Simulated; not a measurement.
## ScH2: reading a single point

```
Sc H
1.0
     0.00000    2.39912    2.39912
     2.39912    0.00000    2.39912
     2.39912    2.39912    0.00000
Sc H
1 2
Direct
  0.00000 0.00000 0.00000
  0.25000 0.25000 0.25000
  0.75000 0.75000 0.75000
```

The numbers come from plane-wave PAW DFT: r2SCAN, no spin polarisation, 500 eV, 12×12×12 Γ-centred k points, fermi-dirac occupations (width 0.1 eV). Nothing was relaxed.

(1) Is the cell too large or too small?

(2) How is the charge shared?

(3) Describe some of the short contacts.

(4) Metal or insulator?

Origin: a database entry at a rescaled volume.

Answers

(1) The pressure is -2.1 GPa (compression positive), so with the atoms held at these fractions the cell would first shrink.

(2) Bader charges in e: Sc +1.65, H -0.83. In the mean Sc gives up most and H takes most.

(3) Sc–H at 2.08 Å: least valence density 0.25 e/Å³ and ELF 0.14 there. H–H at 2.40 Å: least valence density 0.13 e/Å³ and ELF 0.17 there. Both are smooth PAW fields, read partly inside the augmentation spheres.

(4) It is a metal, with about 0.71 states/eV a cell as the mean within 0.25 eV of the Fermi level, mostly Sc d (92 %).

Cost: the run behind this (3 atoms in its input) took 25 s of wall time on one thread (processor not recorded). The program was a development build.
